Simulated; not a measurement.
## Two runs on NiHg

The cell comes from COD entry 7221171, which wasn't checked; take it as a given geometry. The listed cell was then made from it by scaling, straining or moving an atom.

First run: DFT, PBE, all-electron PAW with datasets made for the crystal, scalar-relativistic.

Command: `dft run input.yaml --threads 1 --pin off --max-ram 3072MiB --backend cpu --events-out ev --progress --plain --runs-dir out` The run took 48 s on 1 thread of Intel(R) Xeon(R) Platinum 8559C (Emerald Rapids), on a shared host.

```yaml
crystal:
  lattice:
    - [3.0435442749, 0.0, 0.0]
    - [0.0, 3.0435442749, 0.0]
    - [0.0, 0.0, 3.2015842624]
  atoms:
    - { symbol: Ni, position: [0.5, 0.5, 0.5], spin: 1.5 }
    - { symbol: Hg, position: [0.0, 0.0, 0.0] }
magnetization:
  spin_polarized: true
kpoints:
  mp_grid: { grid: [11, 11, 11] }
scf:
  occupations: { method: fermi_dirac, width: 0.05 }
hamiltonian:
  xc: pbe
  pseudopotentials: { kind: all_electron, datasets: crystal }
output:
  forces: true
  stress: true
  eigenvalues: true
  efg: { contact_densities: true }
```

Result: converged; pressure 7.33 GPa; moment 0.00 μB; 9 SCF iterations.

No spin–orbit coupling, which matters for the heavy atoms here.

The input is then changed:

```diff
@@ -16,4 +16,5 @@
   xc: pbe
   pseudopotentials: { kind: all_electron, datasets: crystal }
+  dispersion: d3bjatm
 output:
   forces: true
@@ -21,3 +22,4 @@
   eigenvalues: true
   efg: { contact_densities: true }
+accuracy: high
```

**Question.** Predict the outcome of the changed run.

**Answer.** It was refused before any iteration. The program says:
```
Error: hamiltonian.pseudopotentials.datasets: crystal, beside a feature not held to (accuracy, as the run sets its own cutoffs) — the datasets of this kind: all_electron run are made for its crystal, and no such run has been held to what stands beside, or a reason given rules it out; change each as told or leave it out, or set another kind (and leave the keys of all_electron out)
```
